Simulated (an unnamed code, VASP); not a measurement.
**YN in VASP and in the unnamed code**

Contents of INCAR:

```
ALGO = Normal
EDIFF = 1E-6
ENCUT = 520
ISIF = 2
ISMEAR = 0
LASPH = True
LCHARG = False
LREAL = False
LWAVE = False
NBANDS = 15
NELM = 100
PREC = Accurate
SIGMA = 0.03
```

File KPOINTS:

```
k-points
0
Gamma
  12 12 12
```

Contents of POSCAR:

```
YN
1.0
    0.0000000000      2.5360400000      2.3409600000
    2.5360400000      0.0000000000      2.3409600000
    2.5360400000      2.5360400000      0.0000000000
Y N
1 1
Direct
    0.0000000000      0.0000000000      0.0000000000
    0.5000000000      0.5000000000      0.5000000000
```

Input for the unnamed code:

```yaml
crystal:
  lattice:
    - [0.0, 2.53604, 2.34096]
    - [2.53604, 0.0, 2.34096]
    - [2.53604, 2.53604, 0.0]
  atoms:
    - { symbol: "Y", position: [0.0, 0.0, 0.0] }
    - { symbol: "N", position: [0.5, 0.5, 0.5] }
basis:
  ecutwfc: 420
kpoints:
  mp_grid: { grid: [12, 12, 12] }
hamiltonian:
  xc: lda
scf:
  occupations: { method: gaussian, width: 0.03 }
output:
  forces: true
  stress: true
  eigenvalues: true
```

Change from the starting cell: strain +0.040 along x and y, -0.040 along z, atoms carried along.

Alike in both runs: task single point; functional LDA; k mesh 12 × 12 × 12; occupations gaussian, width 0.03 eV; no spin polarisation.

```csv
,VASP,unnamed code
version,VASP 6.6.1,unnamed code
potentials or method,"VASP PAW LDA potentials, release 64 (Y_sv, N)","scalar-relativistic, plane waves, PAW"
plane-wave cutoff (eV),520,420
valence electrons in the cell,16,16
```

```tsv
	VASP	unnamed code	unnamed code less VASP
gap on the k mesh at the Fermi level (eV)	none	none	-
pressure (GPa)	-9.0	-9.2	-0.17
largest component of the traceless stress (GPa)	12.36	12.28	-0.082
```

A gap of «none» marks a metal or a gap that the smearing closes.

Cost of the runs:

- unnamed code: 6.4 s of wall time on 1 thread of an Arm Neoverse N1, started by `dft run input.yaml --threads 1 --pin off --max-ram 1228MiB --backend cpu --events-out ev --progress --plain --runs-dir out`.

Each run was timed once on a shared host, so it is rough. A time includes anything else that the run computed. The unnamed code was a development build. These times show the scale of the cost.
